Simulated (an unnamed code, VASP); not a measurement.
**One calculation of AlCu, two programs**

The input INCAR:

```
PREC     = Accurate       # precision mode
ENCUT    = 520            # plane-wave cutoff, eV
EDIFF    = 1E-7           # SCF threshold, eV
ISMEAR   = 0              # smearing method
SIGMA    = 0.1            # smearing width, eV
LREAL    = False          # projectors in reciprocal space
LASPH    = True           # aspherical terms in the spheres
NELM     = 100            # most SCF steps
ALGO     = Normal         # electronic algorithm
ISIF     = 2              # what is computed and relaxed
LWAVE    = False          # write WAVECAR
LCHARG   = False          # write CHGCAR
GGA      = PS             # functional
NBANDS   = 14             # bands
```

File KPOINTS:

```
Automatic mesh
0
Gamma
  14 14 14
```

File POSCAR:

```
AlCu
1.0
    2.8846228111      0.0000000000      0.0000000000
    0.0000000000      2.8846228111      0.0000000000
    0.0000000000      0.0000000000      2.8846228111
Al Cu
1 1
Direct
    0.0000000000      0.0000000000      0.0000000000
    0.5000000000      0.5000000000      0.5000000000
```

Input for the unnamed code:

```yaml
crystal:
  lattice:
    - [2.8846228111, 0.0, 0.0]
    - [0.0, 2.8846228111, 0.0]
    - [0.0, 0.0, 2.8846228111]
  atoms:
    - { symbol: Al, position: [0.0, 0.0, 0.0] }
    - { symbol: Cu, position: [0.5, 0.5, 0.5] }
basis:
  ecutwfc: 420
kpoints:
  mp_grid: { grid: [14, 14, 14] }
hamiltonian:
  xc: pbesol
scf:
  occupations: { method: gaussian, width: 0.1 }
output:
  forces: true
  stress: true
  eigenvalues: true
  populations: true
```

Alike in both runs: task single point; functional PBEsol; k mesh 14 × 14 × 14; occupations gaussian, width 0.1 eV; no spin polarisation.

|  | VASP | unnamed code |
| --- | --- | --- |
| version | VASP 6.6.1 | unnamed code |
| potentials or method | VASP PAW PBE potentials, release 64 (Al, Cu) | scalar-relativistic, plane waves, PAW |
| plane-wave cutoff (eV) | 520 | 420 |
| valence electrons in the cell | 14 | 22 |

VASP gave:

```
gap on the k mesh at the Fermi level (eV) : none
pressure (GPa)                            : 11.7
```

Question: What did the unnamed code give for the same quantities?

Answer: gap on the k mesh at the Fermi level (eV): none; pressure (GPa): 11.1.

A gap of «none» marks a metal or a gap that the smearing closes. With one functional, cell and mesh, what is left measures potentials, basis and numerics. The two sets of potentials don't hold the same shells in valence.

Caveats: the PAW data sets were made with another functional, which shifts forces and pressure a little (VASP).
